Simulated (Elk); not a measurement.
# BiTe (P1) in Elk: convergence with epspot

Aim: find how far epspot must go before the results for BiTe settle, at PBE. This setting moves, with any that are tied to it; all else stays.

Everything below comes from runs of Elk 11.2.3 (patched build). Logs are shortened: lines on timing, memory, paths and dates and some standing lists are left out, and cuts for length are marked.

## (1) The cell of the first run

The typed cell holds 2 atoms: a = 4.575 Å, b = 4.575 Å, c = 4.575 Å, α = 60.00°, β = 60.00°, γ = 60.00°.

The cell isn't the ideal one: atoms moved at random, drawn with an rms of 0.1 Å.

## (2) With epspot 0.01 atomic units

The input, elk.in:

```
tasks
  0

xctype
  20

rgkmax
  8.0

gmaxvr
  14.0

lmaxapw
  9

lmaxo
  8

nrmtscf
  1.5

nempty
  8

epspot
  0.01

epsengy
  1.0

maxscl
  120

stype
  3

swidth
  0.001837466

tforce
  .true.

sppath
  './'

avec
  0.00000000000 6.11326401316 6.11326401316
  6.11326401316 0.00000000000 6.11326401316
  6.11326401316 6.11326401316 0.00000000000

atoms
  2
  'Bi.in'
  1
  0.0171910000 0.0031790000 -0.0317110000   0.000 0.000 0.000
  'Te.in'
  1
  0.4944370000 0.5260920000 0.4756620000   0.000 0.000 0.000

ngridk
  5 5 5
```

The input, Bi.in:

```
 'Bi'                                       : spsymb
 'bismuth'                                  : spname
  -83.0000                                  : spzn
   380947.9285                              : spmass
  0.219529E-06    2.8000    49.7254    700    : rminsp, rmt, rmaxsp, nrmt
  24                                        : nstsp
   1   0   1   2.00000  T                   : nsp, lsp, ksp, occsp, spcore
   2   0   1   2.00000  T
   2   1   1   2.00000  T
   2   1   2   4.00000  T
   3   0   1   2.00000  T
   3   1   1   2.00000  T
   3   1   2   4.00000  T
   3   2   2   4.00000  T
   3   2   3   6.00000  T
   4   0   1   2.00000  T
   4   1   1   2.00000  T
   4   1   2   4.00000  T
   4   2   2   4.00000  T
   4   2   3   6.00000  T
   4   3   3   6.00000  T
   4   3   4   8.00000  T
   5   0   1   2.00000  T
   5   1   1   2.00000  T
   5   1   2   4.00000  T
   5   2   2   4.00000  F
   5   2   3   6.00000  F
   6   0   1   2.00000  F
   6   1   1   1.00000  F
   6   1   2   2.00000  F
   1                                        : apword
    0.1500   0  F                           : apwe0, apwdm, apwve
   0                                        : nlx
   5                                        : nlorb
   0   2                                    : lorbl, lorbord
    0.1500   0  F                           : lorbe0, lorbdm, lorbve
    0.1500   1  F
   1   2                                    : lorbl, lorbord
    0.1500   0  F                           : lorbe0, lorbdm, lorbve
    0.1500   1  F
   2   2                                    : lorbl, lorbord
    0.1500   0  F                           : lorbe0, lorbdm, lorbve
    0.1500   1  F
   2   2                                    : lorbl, lorbord
    0.1500   0  F                           : lorbe0, lorbdm, lorbve
   -0.9498   0  T
   0   2                                    : lorbl, lorbord
    0.1500   0  F                           : lorbe0, lorbdm, lorbve
   -0.5393   0  T
```

The input, Te.in:

```
 'Te'                                       : spsymb
 'tellurium'                                : spname
  -52.0000                                  : spzn
   232600.5708                              : spmass
  0.277350E-06    2.6000    40.9670    600    : rminsp, rmt, rmaxsp, nrmt
  17                                        : nstsp
   1   0   1   2.00000  T                   : nsp, lsp, ksp, occsp, spcore
   2   0   1   2.00000  T
   2   1   1   2.00000  T
   2   1   2   4.00000  T
   3   0   1   2.00000  T
   3   1   1   2.00000  T
   3   1   2   4.00000  T
   3   2   2   4.00000  T
   3   2   3   6.00000  T
   4   0   1   2.00000  T
   4   1   1   2.00000  T
   4   1   2   4.00000  T
   4   2   2   4.00000  F
   4   2   3   6.00000  F
   5   0   1   2.00000  F
   5   1   1   2.00000  F
   5   1   2   2.00000  F
   1                                        : apword
    0.1500   0  F                           : apwe0, apwdm, apwve
   0                                        : nlx
   5                                        : nlorb
   0   2                                    : lorbl, lorbord
    0.1500   0  F                           : lorbe0, lorbdm, lorbve
    0.1500   1  F
   1   2                                    : lorbl, lorbord
    0.1500   0  F                           : lorbe0, lorbdm, lorbve
    0.1500   1  F
   2   2                                    : lorbl, lorbord
    0.1500   0  F                           : lorbe0, lorbdm, lorbve
    0.1500   1  F
   2   2                                    : lorbl, lorbord
    0.1500   0  F                           : lorbe0, lorbdm, lorbve
   -1.5022   0  T
   0   2                                    : lorbl, lorbord
    0.1500   0  F                           : lorbe0, lorbdm, lorbve
   -0.5594   0  T
```

Potentials or basis: APW+lo.

Launch:

```sh
OMP_NUM_THREADS=4 elk
```

INFO.OUT:

```text
┌─────────────────────────┐
│ Elk code version 11.2.3 │
└─────────────────────────┘

All units are atomic (Hartree, Bohr, etc.)

┌─────────────────────────────────────────────────┐
│ Ground-state run starting from atomic densities │
└─────────────────────────────────────────────────┘

Lattice vectors :
   0.000000000       6.113264013       6.113264013
   6.113264013       0.000000000       6.113264013
   6.113264013       6.113264013       0.000000000

Reciprocal lattice vectors :
 -0.5138977552      0.5138977552      0.5138977552
  0.5138977552     -0.5138977552      0.5138977552
  0.5138977552      0.5138977552     -0.5138977552

Unit cell volume      :    456.9297674
Brillouin zone volume :   0.5428628886

Muffin-tin inner radius fraction :   0.1000000000E-01

Nuclei treated as point charges

Species : 1 (Bi)
 parameters loaded from : Bi.in
 name : bismuth
 nuclear charge    :   -83.00000000
 electronic charge :    83.00000000
 atomic mass :    380947.9285
 muffin-tin radius :    2.800000000
 number of radial points in muffin-tin :   1049
 inner part over the whole radius :   0.9974849821E-02
 number on inner part of muffin-tin    :    761
 approximate nuclear radius :   0.1052171418E-03
 number of mesh points to nuclear radius :    412
 atomic positions (lattice), magnetic fields (Cartesian) :
  1 :   0.00000000  0.00000000  0.00000000    0.00000000  0.00000000  0.00000000

Species : 2 (Te)
 parameters loaded from : Te.in
 name : tellurium
 nuclear charge    :   -52.00000000
 electronic charge :    52.00000000
 atomic mass :    232600.5708
 muffin-tin radius :    2.600000000
 number of radial points in muffin-tin :    897
 inner part over the whole radius :   0.9944717976E-02
 number on inner part of muffin-tin    :    646
 approximate nuclear radius :   0.8944870508E-04
 number of mesh points to nuclear radius :    338
 atomic positions (lattice), magnetic fields (Cartesian) :
  1 :   0.47724600  0.52291300  0.50737300    0.00000000  0.00000000  0.00000000

Total number of atoms per unit cell :    2
Total muffin-tin volume :    165.5744992
 ratio of muffin-tin to unit cell volume :   0.3623631267

Spin treatment :
 spin-unpolarised

Number of Bravais lattice symmetries :   48
Number of crystal symmetries         :    1
Crystal has no inversion symmetry
Complex Hermitian eigensolver will be used

k-point grid :      5     5     5
k-point offset :    0.000000000       0.000000000       0.000000000
k-point set is reduced with full crystal symmetry group
Total number of k-points :      125

Muffin-tin radius times maximum |G+k| :    8.000000000
 using average radius
Maximum |G+k| for APW functions       :    2.962962963
Maximum (1/2)|G+k|²                   :    4.389574760
Maximum |G| for potential and density :    14.00000000
Constant for pseudocharge density :   10
 order of it for each species :   17  17
 order of it for pair densities of each species (exact exchange by exxq0 0: 19) :   14  12
Radial integration step length :    1

G-vector grid sizes :     40    40    40
Number of G-vectors :    21187

Maximum angular momentum used for
 APW functions            :    9
 outer part of muffin-tin :    8
 inner part of muffin-tin :    2

Total nuclear charge    :   -135.0000000
Total core charge       :    104.0000000
Total valence charge    :    31.00000000
Total excess charge     :    0.000000000
Total electronic charge :    135.0000000

Effective Wigner radius, rₛ :   0.9314131347

Number of empty states         :     16
Total number of valence states :     32
Total number of core states    :    104

Third-order local-orbitals added for an l without core states : T
Total number of local-orbitals :     30

Exchange-correlation functional :     20     0     0
 Perdew-Burke-Ernzerhof, Phys. Rev. Lett. 77, 3865 (1996)
 gradient requirement :    1
 generalised gradient approximation (GGA)
[... 18 lines left out ...]

Energies :
 Fermi                       :     0.10063819104465
 sum of occupied eigenvalues :     -17521.289817721
 electron kinetic            :      32433.805222348
 core electron kinetic       :      32119.442157285
 Coulomb                     :     -60238.104446692
 Coulomb potential           :     -49190.963808765
 nuclear-nuclear             :     -2182.4790211196
 electron-nuclear            :     -66953.689866542
 Madelung                    :     -35642.622542310
 xc potential                :     -764.13123130368
 exchange                    :     -566.90585180652
 correlation                 :     -7.9356333483632
 electron entropic           :    -0.57319026324082E-03
 total energy                :     -28379.141282690
[... 51 lines left out ...]
Charges :
 core                        :    104.0000000
 valence                     :    31.00000000
 interstitial                :    4.109791823
 muffin-tins (core leakage)
  species : 1 (Bi)
   atom 1                    :    81.00259453     (  0.6876766693E-03)
  species : 2 (Te)
   atom 1                    :    49.88761364     (  0.4022098099E-03)
 total in muffin-tins        :    130.8902082
 total calculated charge     :    134.9988480
 total charge                :    135.0000000
 error                       :   0.1152041754E-02

RMS change in Kohn-Sham potential (target) :   0.1287384687     (  0.1000000000E-01)
Absolute change in total energy (target)   :    2.019333107     (   1.000000000    )

[... 4 loops left out; their totals and residuals stand in TOTENERGY.OUT and RMSDVS.OUT ...]

┌─────────────────┐
│ Loop number : 7 │
└─────────────────┘

Energies :
 Fermi                       :     0.22686722332619
 sum of occupied eigenvalues :     -17505.269842303
 electron kinetic            :      32434.183732665
 core electron kinetic       :      32118.095235566
 Coulomb                     :     -60237.787866968
 Coulomb potential           :     -49187.574257702
 nuclear-nuclear             :     -2182.4790211196
 electron-nuclear            :     -66956.025965257
 Madelung                    :     -35644.000738117
 xc potential                :     -751.87931726696
 exchange                    :     -566.95470045158
 correlation                 :     -7.9355842891608
 electron entropic           :    -0.55006117151241E-03
 total energy                :     -28378.494969104
[... 9 lines left out ...]
Charges :
 core                        :    104.0000000
 valence                     :    31.00000000
 interstitial                :    4.024676945
 muffin-tins (core leakage)
  species : 1 (Bi)
   atom 1                    :    81.09148997     (  0.6672331577E-03)
  species : 2 (Te)
   atom 1                    :    49.88383308     (  0.3957294041E-03)
 total in muffin-tins        :    130.9753231
 total calculated charge     :    134.9988797
 total charge                :    135.0000000
 error                       :   0.1120280834E-02

RMS change in Kohn-Sham potential (target) :   0.1644748780E-03 (  0.1000000000E-01)
Absolute change in total energy (target)   :   0.9284685863     (   1.000000000    )

Convergence targets achieved

┌─────────────────┐
│ Loop number : 8 │
└─────────────────┘

Energies :
 Fermi                       :     0.22704760222622
 sum of occupied eigenvalues :     -17505.247079000
 electron kinetic            :      32434.195154274
 core electron kinetic       :      32118.107440254
 Coulomb                     :     -60237.797758945
 Coulomb potential           :     -49187.583498964
 nuclear-nuclear             :     -2182.4790211196
 electron-nuclear            :     -66956.035650622
 Madelung                    :     -35644.006009463
 xc potential                :     -751.85873430925
 exchange                    :     -566.95477417614
 correlation                 :     -7.9355885187916
 electron entropic           :    -0.55019126299591E-03
 total energy                :     -28378.493517557
[... 9 lines left out ...]
Charges :
 core                        :    104.0000000
 valence                     :    31.00000000
 interstitial                :    4.024953438
 muffin-tins (core leakage)
  species : 1 (Bi)
   atom 1                    :    81.09128312     (  0.6672433217E-03)
  species : 2 (Te)
   atom 1                    :    49.88376344     (  0.3957534265E-03)
 total in muffin-tins        :    130.9750466
 total calculated charge     :    134.9988797
 total charge                :    135.0000000
 error                       :   0.1120303741E-02

┌──────────────────────────────┐
│ Self-consistent loop stopped │
└──────────────────────────────┘

Warning : core states of species 1 leak from the muffin-tin :   0.6672433217E-03

Warning : core states of species 2 leak from the muffin-tin :   0.3957534265E-03

Wrote STATE.OUT

Warning : forces can be off the total's slope at a low rgkmax or by a GGA

Forces :
 species :    1 (Bi)
  atom :    1
   Hellmann-Feynman          :     0.13621518   -0.08312138    0.00450813
   IBS                       :    -0.12962107    0.07975391   -0.00447806
   total force               :     0.00659411   -0.00336747    0.00003008
   total magnitude           :     0.00740426
 species :    2 (Te)
  atom :    1
   Hellmann-Feynman          :    -0.11043065    0.05468148   -0.00079672
   IBS                       :     0.10383654   -0.05131401    0.00076664
   total force               :    -0.00659411    0.00336747   -0.00003008
   total magnitude           :     0.00740426
```

Run time: 11 s. Hardware: 4 threads of Intel Xeon 6975P-C (Granite Rapids), shared host; peak memory 0.16 GiB.

What came out:

| Property | Result |
| --- | --- |
| Free energy | -772218.1482 eV |
| Largest force | 0.381 eV/Å |
| Band gap on the k mesh | none (metal or under the smearing width) |
| Density of states at the Fermi level | 2.04 states/eV per cell |

## (3) With epspot 0.001 atomic units

Changes to elk.in since step 2:

```diff
@@ -25,3 +25,3 @@
 epspot
-  0.01
+  0.001
```

Bi.in is that of step 2.

Te.in is that of step 2.

Potentials or basis: APW+lo.

Launch:

```sh
OMP_NUM_THREADS=4 elk
```

It took 11 s on 4 threads of Intel Xeon 6975P-C (Granite Rapids), shared host; peak memory 0.16 GiB.

Results:

| Quantity | Value |
| --- | --- |
| Free energy | -772218.1482 eV |
| Largest force | 0.381 eV/Å |
| Band gap on the k mesh | none (metal or under the smearing width) |
| Density of states at the Fermi level | 2.04 states/eV per cell |

## (4) With epspot 0.0001 atomic units

Changes to elk.in since step 3:

```diff
@@ -25,3 +25,3 @@
 epspot
-  0.001
+  0.0001
```

Bi.in is that of step 3.

Te.in is that of step 3.

Launch:

```sh
OMP_NUM_THREADS=4 elk
```

Run time: 13 s. Hardware: 4 threads of Intel Xeon 6975P-C (Granite Rapids), shared host; peak memory 0.17 GiB.

Results:

```
Free energy                          : -772217.7759 eV
Largest force                        : 0.389 eV/Å
Band gap on the k mesh               : none (metal or under the smearing width)
Density of states at the Fermi level : 2.04 states/eV per cell
```

## (5) With epspot 1e-05 atomic units

Changes to elk.in since step 4:

```diff
@@ -25,3 +25,3 @@
 epspot
-  0.0001
+  1e-05
```

Bi.in is that of step 4.

Te.in is that of step 4.

Launch:

```sh
OMP_NUM_THREADS=4 elk
```

Wall time 16 s (4 threads of Intel Xeon 6975P-C (Granite Rapids), shared host); peak memory 0.17 GiB.

What came out:

| Quantity | Value |
| --- | --- |
| Free energy | -772217.5439 eV |
| Largest force | 0.390 eV/Å |
| Band gap on the k mesh | none (metal or under the smearing width) |
| Density of states at the Fermi level | 2.04 states/eV per cell |

## (6) With epspot 1e-06 atomic units

Changes to elk.in since step 5:

```diff
@@ -25,3 +25,3 @@
 epspot
-  1e-05
+  1e-06
```

Bi.in is that of step 5.

Te.in is that of step 5.

Potentials or basis: APW+lo.

Launch:

```sh
OMP_NUM_THREADS=4 elk
```

Wall time 16 s (4 threads of Intel Xeon 6975P-C (Granite Rapids), shared host); peak memory 0.16 GiB.

What came out:

```yaml
Free_energy: -772217.5442 eV
Largest_force: 0.390 eV/Å
Band_gap_on_the_k_mesh: none (metal or under the smearing width)
Density_of_states_at_the_Fermi_level: 2.04 states/eV per cell
```

## (7) With epspot 1e-07 atomic units

Changes to elk.in since step 6:

```diff
@@ -25,3 +25,3 @@
 epspot
-  1e-06
+  1e-07
```

Bi.in is that of step 6.

Te.in is that of step 6.

Launch:

```sh
OMP_NUM_THREADS=4 elk
```

Wall time 19 s (4 threads of Intel Xeon 6975P-C (Granite Rapids), shared host); peak memory 0.16 GiB.

Results (log left out):

```yaml
Free_energy: -772217.5439 eV
Largest_force: 0.390 eV/Å
Band_gap_on_the_k_mesh: none (metal or under the smearing width)
Density_of_states_at_the_Fermi_level: 2.04 states/eV per cell
```

## (8) With epspot 1e-08 atomic units

Changes to elk.in since step 7:

```diff
@@ -25,3 +25,3 @@
 epspot
-  1e-07
+  1e-08
```

Bi.in is that of step 7.

Te.in is that of step 7.

Launch:

```sh
OMP_NUM_THREADS=4 elk
```

Wall time 22 s (4 threads of Intel Xeon 6975P-C (Granite Rapids), shared host); peak memory 0.16 GiB.

The run converged. Its results:

| Quantity | Value |
| --- | --- |
| Free energy | -772217.5439 eV |
| Largest force | 0.390 eV/Å |
| Band gap on the k mesh | none (metal or under the smearing width) |
| Density of states at the Fermi level | 2.04 states/eV per cell |

## (9) The series at a glance

| epspot | energy less the tightest run, at zero smearing (meV/atom) | largest force (eV/Å) | SCF cycles | CPU time (s) | peak memory (GiB) |
| --- | --- | --- | --- | --- | --- |
| 0.01 atomic units | -302.13 | 0.381 | 8 | 42 | 0.16 |
| 0.001 atomic units | -302.13 | 0.381 | 8 | 41 | 0.16 |
| 0.0001 atomic units | -115.96 | 0.389 | 9 | 48 | 0.17 |
| 1e-05 atomic units | 0.00 | 0.390 | 12 | 58 | 0.17 |
| 1e-06 atomic units | -0.11 | 0.390 | 13 | 61 | 0.16 |
| 1e-07 atomic units | 0.02 | 0.390 | 15 | 70 | 0.16 |
| 1e-08 atomic units | 0.00 | 0.390 | 18 | 83 | 0.16 |

Against the tightest run, the energy stays within 1 meV/atom from 1e-05 atomic units on; the largest force stays within 0.005 eV/Å from 0.0001 atomic units on. The tightest run that finished is the yardstick and may itself not be fully converged.

Caveats: with lmaxo under 10 this program's forces and energies of distorted or low-symmetry cells aren't converged; spin-orbit coupling is left out, which moves the levels of the heavy elements; forces at this basis size can be off by some per cent; some core charge leaks from the spheres.
